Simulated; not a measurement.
Input and command of a calculation (plane waves; scalar-relativistic PAW potentials unless the input names others):

```yaml
crystal:
  lattice:
    - [7.7249936687, -2.7843253016, 0.0]
    - [7.7249936687, 2.7843253016, 0.0]
    - [0.0, 0.0, 5.421572238]
  atoms:
    - { symbol: Si, position: [0.6760248543, 0.3239751457, 0.3103173967] }
    - { symbol: Si, position: [0.3239751457, 0.6760248543, 0.8103173967] }
    - { symbol: Bi, position: [0.6156248548, 0.051819275, 0.730916248] }
    - { symbol: Bi, position: [0.3843751452, 0.948180725, 0.230916248] }
    - { symbol: Bi, position: [0.051819275, 0.6156248548, 0.230916248] }
    - { symbol: Bi, position: [0.948180725, 0.3843751452, 0.730916248] }
    - { symbol: O, position: [0.2633984875, 0.2368285148, 0.5099236816] }
    - { symbol: O, position: [0.7366015125, 0.7631714852, 0.0099236816] }
    - { symbol: O, position: [0.2368285148, 0.2633984875, 0.0099236816] }
    - { symbol: O, position: [0.7631714852, 0.7366015125, 0.5099236816] }
    - { symbol: O, position: [0.7341645532, 0.0853409173, 0.3302641032] }
    - { symbol: O, position: [0.2658354468, 0.9146590827, 0.8302641032] }
    - { symbol: O, position: [0.478064027, 0.521935973, 0.5454725577] }
    - { symbol: O, position: [0.521935973, 0.478064027, 0.0454725577] }
    - { symbol: O, position: [0.9146590827, 0.2658354468, 0.3302641032] }
    - { symbol: O, position: [0.0853409173, 0.7341645532, 0.8302641032] }
basis:
  ecutwfc: "14.7 Ry"
kpoints:
  mp_grid: { grid: [6, 6, 4] }
hamiltonian:
  xc: lda
scf:
  occupations: { method: gaussian, width: 0.02 }
  eigensolver: { kind: davidson }
output:
  forces: true
  eigenvalues: true
  stress: true
```

```bash
dft run input.yaml --threads 4 --pin off --max-ram 10240MiB --backend cpu --events-out ev --progress --plain --runs-dir out
```

Abridged log:
```
Warning: basis.ecutwfc = 200.00368890 eV is below the records' recommended 420 eV, and the density's cutoff is lower with it unless basis.ecutrho_ratio is high enough to keep the records' density cutoff: compare with a run at a higher cutoff
Basis set: ecut = 200.00368890 eV, 1495 PW (Γ)
Bands: 80, of which v1, the nominal top of the filled ones, is band 64 counted from 1 (63 counted from 0)
Symmetry: 4 space group operations
k-points: 39 of 144 (time reversal used)
SCF iter   1: F=—  HF=-55025.649189 eV  |F-HF|=—  |Δ(HF+E_count)|=         —  Δρ=1.51e-1  dr2=2.63e1  ethr=1.77e-3  ⟨swp⟩=12.6  Hψ=14664  notcnv=0
SCF iter   2: F=—  HF=-55016.499916 eV  |F-HF|=—  |Δ(HF+E_count)|=    9.15e0  Δρ=4.40e-2  dr2=2.08e0  ethr=1.77e-3  ⟨swp⟩=5.2  Hψ=11015  notcnv=0  defer=5
SCF iter   3: F=—  HF=-55015.895222 eV  |F-HF|=—  |Δ(HF+E_count)|=   6.05e-1  Δρ=2.20e-2  dr2=3.10e-1  ethr=1.62e-3  ⟨swp⟩=3.0  Hψ=6024  notcnv=0
automatic band count: iteration 3 solves 72 bands in place of 80: the levels show a gap, and the empty bands left out lie too high to hold charge; the band table lists the bands solved (type scf.n_extra_bands for more)
SCF iter   4: F=—  HF=-55015.809850 eV  |F-HF|=—  |Δ(HF+E_count)|=   8.54e-2  Δρ=8.60e-3  dr2=9.13e-2  ethr=2.42e-4  ⟨swp⟩=3.5  Hψ=7226  notcnv=0  defer=4
SCF iter   5: F=—  HF=-55015.787040 eV  |F-HF|=—  |Δ(HF+E_count)|=   2.28e-2  Δρ=1.71e-3  dr2=2.42e-3  ethr=1.87e-6  ⟨swp⟩=3.2  Hψ=13070  notcnv=0  defer=2
SCF iter   6: F=—  HF=-55015.786489 eV  |F-HF|=—  |Δ(HF+E_count)|=   5.51e-4  Δρ=3.82e-4  dr2=1.96e-4  ethr=1.87e-6  ⟨swp⟩=3.0  Hψ=6040  notcnv=0  defer=2
SCF iter   7: F=—  HF=-55015.786462 eV  |F-HF|=—  |Δ(HF+E_count)|=   2.76e-5  Δρ=1.06e-4  dr2=2.27e-5  ethr=1.53e-7  ⟨swp⟩=3.2  Hψ=6602  notcnv=0  defer=1
SCF iter   8: F=—  HF=-55015.786459 eV  |F-HF|=—  |Δ(HF+E_count)|=   3.15e-6  Δρ=2.43e-5  dr2=1.75e-6  ethr=1.78e-8  ⟨swp⟩=3.0  Hψ=6457  notcnv=0
SCF iter   9: F=—  HF=-55015.786458 eV  |F-HF|=—  |Δ(HF+E_count)|=   3.02e-8  Δρ=8.43e-6  dr2=2.63e-7  ethr=1.37e-9  ⟨swp⟩=3.0  Hψ=6112  notcnv=0
SCF iter  10: F=-55015.786458 eV  HF=-55015.786458 eV  |F-HF|=5.14e-9  |Δ(HF+E_count)|=   4.60e-9  Δρ=1.87e-6  dr2=8.76e-9  ethr=2.05e-10  ⟨swp⟩=3.1  Hψ=6435  notcnv=0
SCF 1 converged in 10 iterations: F = -55015.786458 eV  dr2 = 8.76e-9
  Residual-converged pass: ⟨swp⟩=3.0  Hψ=6342  notcnv=0  max |occ|·‖R‖ = 6.3e-6 eV (tolerance 6.7e-6 eV) dr2=9.78e-9  dr2_onsite=6.82e-10  max |Δocc| = 0.0e0
SCF converged after 10 iterations
Free energy (F): -55015.786458 eV
Harris-Foulkes:  -55015.786458 eV  (|F-HF|=5.14e-9)
Internal energy: -55015.786458 eV  (E = F + TS)
E sigma→0 (E₀):  -55015.786458 eV
Fermi energy:    8.911070 eV
--- Forces (eV/Å), atoms counted from 1 ---
  atom   1  Si     0.00000000    -0.44416162     0.02503714
  atom   2  Si     0.00000000     0.44416162     0.02503714
  atom   3  Bi    -0.24901597     0.11812285    -0.00240496
  atom   4  Bi     0.24901597    -0.11812285    -0.00240496
  atom   5  Bi    -0.24901597    -0.11812285    -0.00240496
  atom   6  Bi     0.24901597     0.11812285    -0.00240496
  atom   7  O      0.35735229    -0.74126501    -0.34996276
  atom   8  O     -0.35735229     0.74126501    -0.34996276
  atom   9  O      0.35735229     0.74126501    -0.34996276
  atom  10  O     -0.35735229    -0.74126501    -0.34996276
  atom  11  O     -0.98022523    -0.48918054     0.34623757
  atom  12  O      0.98022523     0.48918054     0.34623757
  atom  13  O      0.00000000     0.07294719    -0.01278954
  atom  14  O      0.00000000    -0.07294719    -0.01278954
  atom  15  O      0.98022523    -0.48918054     0.34623757
  atom  16  O     -0.98022523     0.48918054     0.34623757
--- Stress (GPa, compression-positive) ---
       -7.655034       0.000000       0.000000
        0.000000      -6.354891       0.000000
        0.000000       0.000000      -6.156514
  P = ⅓ Tr σ = -6.7221 GPa (-67.221 kbar)
```

Apart from outputs and empty bands, the input differs from a reference run on usual settings in scf.eigensolver.kind: not typed → "davidson"; basis.ecutwfc: 420 → "14.7 Ry". The reference, at the same geometry (not necessarily relaxed), gave pressure -8.23 GPa, largest force 0.465 eV/Å, gap on the mesh 2.62 eV. This run converged in 10 SCF iterations (reference: 9) with an energy at zero smearing 6.4 eV/atom above the reference's, pressure -6.72 GPa, largest force 1.149 eV/Å, gap on the mesh 2.39 eV. Its cutoff is looser than usual, and the result moved.

Time: 22 s on 4 threads of Arm Neoverse V1 (shared host), peak memory 0.51 GiB.